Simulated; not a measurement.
Bulk crystal (KNiF3) after relaxation:

```yaml
crystal:
  lattice:
    - [4.00069, 0.00000, 0.00000]
    - [0.00000, 4.00069, 0.00000]
    - [0.00000, 0.00000, 4.00069]
  atoms:
    - { symbol: K, position: [0.00000, 0.00000, 0.00000] }
    - { symbol: Ni, position: [0.50000, 0.50000, 0.50000] }
    - { symbol: F, position: [0.50000, 0.50000, 0.00000] }
    - { symbol: F, position: [0.00000, 0.50000, 0.50000] }
    - { symbol: F, position: [0.50000, 0.00000, 0.50000] }
```

Miller indices refer to the conventional cell of Pm-3m (No. 221), a = 4.001 Å, b = 4.001 Å, c = 4.001 Å, α = 90.00°, β = 90.00°, γ = 90.00°. The bulk's gap is 0.44 eV.

Computed with an electronic-structure code, DFT PBEsol, scalar-relativistic, plane waves, PAW. Cutoff 420 eV, Gaussian smearing of 0.05 eV, collinear spin. A dipole correction acts along the normal.

The slab isn't stoichiometric, so its surface energy depends on the chemical potentials and isn't given.

A relaxed slab with low-index faces, about a nanometre thick, has these properties:

```
Gap of the slab on the mesh                                  : 0.57 eV
Sequence of site moments over 0.05 μB in size, bottom to top : F 0.06, Ni 1.62, F 0.08, F 0.08, Ni -1.62, F -0.08, F -0.08, F -0.06 μB
```

Question: Which low-index plane was cut, and which atoms end it?

Answer: The (100) plane, with KF in the top plane and KF in the bottom one as cut, before relaxation. The planes from bottom to top: KF, NiF2, KF, NiF2, KF.

An odd mesh misses points on the zone edge, so a gap read on it can be too wide. Moments started parallel, and an antiferromagnetic order may lie lower. Gaps are read on the k points sampled, so a band crossing between them can be missed. Semilocal functionals without U can misjudge the magnetic state of such a slab.

Time and hardware: 6 of the runs behind this needed 1.4 s to 4.5 min of wall time each (median 36 s), on 1 to 4 threads of Arm Neoverse V2 (where recorded). For example: PBEsol cell relaxation (5 atoms), 55 s on one thread; PBEsol single point (12 atoms), 96 s on one thread; PBEsol relaxation (12 atoms), 4.5 min on one thread. Each time covers all that its run computed. Some hosts were shared with other jobs. The program was a development build.
